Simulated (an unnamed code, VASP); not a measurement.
**GaAs: VASP beside the unnamed code**

Contents of POSCAR:

```
GaAs
1.0
    2.6750630000      0.0000000000      0.0000000000
    0.0000000000      5.2694780000      0.0000000000
    0.0000000000      0.0000000000      2.8221000000
Ga As
1 1
Direct
    0.0000000000      0.5000000000      0.6493870000
    0.0000000000      0.0000000000      0.0006130000
```

Contents of INCAR.step1:

```
ALGO = Normal
EDIFF = 1E-4
ENCUT = 520
GGA = PE
ISMEAR = 0
LASPH = True
LCHARG = False
LREAL = False
LWAVE = True
NBANDS = 16
NELM = 100
PREC = Accurate
SIGMA = 0.1
```

INCAR.step2

```
ALGO = Normal
EDIFF = 1E-6
ENCUT = 520
ISIF = 2
ISMEAR = 0
ISTART = 1
LASPH = True
LCHARG = False
LMIXTAU = True
LREAL = False
LWAVE = False
METAGGA = R2SCAN
NBANDS = 16
NELM = 100
PREC = Accurate
SIGMA = 0.1
```

Contents of KPOINTS:

```
k-points
0
Gamma
  6 4 6
```

Input for the unnamed code:

```yaml
crystal:
  lattice:
    - [2.675063, 0.0, 0.0]
    - [0.0, 5.269478, 0.0]
    - [0.0, 0.0, 2.8221]
  atoms:
    - { symbol: Ga, position: [0.0, 0.5, 0.649387] }
    - { symbol: As, position: [0.0, 0.0, 0.000613] }
basis:
  ecutwfc: 500
kpoints:
  mp_grid: { grid: [6, 4, 6] }
hamiltonian:
  xc: r2scan
scf:
  occupations: { method: gaussian, width: 0.1 }
output:
  forces: true
  stress: true
  eigenvalues: true
```

Measurements of this composition are mostly on another form, of space group No. 216.

Alike in both runs: task single point; functional r2SCAN; k mesh 6 × 4 × 6; occupations gaussian, width 0.1 eV; no spin polarisation.

|  | VASP | unnamed code |
| --- | --- | --- |
| version | VASP 6.6.1 | unnamed code |
| potentials or method | VASP PAW PBE potentials, release 64 (Ga_d, As) | scalar-relativistic, plane waves, PAW |
| plane-wave cutoff (eV) | 520 | 500 |
| valence electrons in the cell | 18 | 28 |

|  | VASP | unnamed code | unnamed code less VASP |
| --- | --- | --- | --- |
| gap on the k mesh at the Fermi level (eV) | none | none | - |
| pressure (GPa) | -1.4 | -1.5 | -0.08 |
| largest component of the traceless stress (GPa) | 3.28 | 3.25 | -0.034 |
| rms of the force components (eV/Å) | 0.089 | 0.090 | +0.0003 |

Atom by atom the forces differ by 0.000 eV/Å (rms over components). A gap of «none» marks a metal or a gap that the smearing closes. The two sets of potentials don't hold the same shells in valence.

Caveats: the k mesh is coarse (spacing up to 0.39 Å⁻¹), so the values aren't converged; the PAW data sets were made with another functional, which shifts forces and pressure a little (VASP).
